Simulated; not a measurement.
A plane-wave DFT run (scalar-relativistic PAW potentials unless the input names others): input and command.

```yaml
crystal:
  lattice:
    - [3.4547021209, 0.0, 0.0]
    - [0.0, 3.4547021209, 0.0]
    - [0.0, 0.0, 3.4547021209]
  atoms:
    - { symbol: Cd, position: [0.5, 0.5, 0.5] }
    - { symbol: Au, position: [0.0, 0.0, 0.0] }
basis:
  ecutwfc: 420
  ecutrho_ratio: 0
kpoints:
  mp_grid: { grid: [12, 12, 12] }
hamiltonian:
  xc: pbe
scf:
  occupations: { method: gaussian, width: 0.1 }
  max_iter: 75
output:
  forces: true
  eigenvalues: true
  stress: true
```

```bash
dft run input.yaml --threads 1 --pin off --max-ram 2560MiB --backend cpu --events-out ev --progress --plain --runs-dir out
```

Task: What will the program do with this input?

Result: The program refuses it, because of a density cutoff too low for products of the waves, which reach up to 4 times the waves' cutoff (basis.ecutrho_ratio: not typed → 0). Without that key it is accepted.

Abridged log:
```
Error: invalid value for `basis.ecutrho_ratio`: must be in [1, 1024]; got 0
```